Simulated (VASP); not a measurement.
# TaS₂: phonons at the zone centre

TaS₂, P-3m1 (no. 164), 3 atoms in the cell. PBE with D3(BJ), zone-centre phonons; PAW potentials Ta_pv, S (PBE set).

Geometry: relaxed with this functional.

## Input

INCAR:
```
SYSTEM = TaS2
  ADDGRID = .False.
  ALGO = Normal
  EDIFF = 1E-8
  ENCUT = 470
  GGA = PE
  IBRION = 6
  ISIF = 2
  ISMEAR = 1
  IVDW = 12
  KPAR = 4
  LASPH = .True.
  LCHARG = .False.
  LREAL = .False.
  LWAVE = .False.
  NELM = 120
  NFREE = 2
  NSW = 1
  POTIM = 0.015
  PREC = Accurate
  SIGMA = 0.2
```

KPOINTS:
```
Automatic mesh
0
Gamma
  18 18 10
  0 0 0
```

POSCAR:
```
TaS2
1.0
    3.3270975811      0.0000000000      0.0000000000
   -1.6635487905      2.8813510261      0.0000000000
    0.0000000000      0.0000000000      5.7826354264
Ta S
1 2
Direct
    0.0000000000      0.0000000000      0.0000000000
    0.6666666667      0.3333333333      0.7326874060
    0.3333333333      0.6666666667      0.2673125940
```

Commands:
```
cat potpaw_PBE.64/Ta_pv/POTCAR potpaw_PBE.64/S/POTCAR > POTCAR
mpirun -np 4 vasp_std > vasp.out
```

## Result

- Highest optical mode (cm⁻¹): 378
- Lowest optical mode (cm⁻¹, negative if imaginary): 229

Optical modes at the zone centre:

| cm⁻¹ |
|---|
| 229.3 |
| 229.3 |
| 266.7 |
| 266.7 |
| 374.2 |
| 377.8 |

Limits: the cell was relaxed beforehand at a higher cutoff and on a dense mesh; whether these settings would do for relaxing it wasn't tried.

VASP 6.6.1 took 620 s on 4 cores (Intel Xeon Platinum 8259CL @ 2.50GHz (Skylake/Cascade Lake)), a shared host.
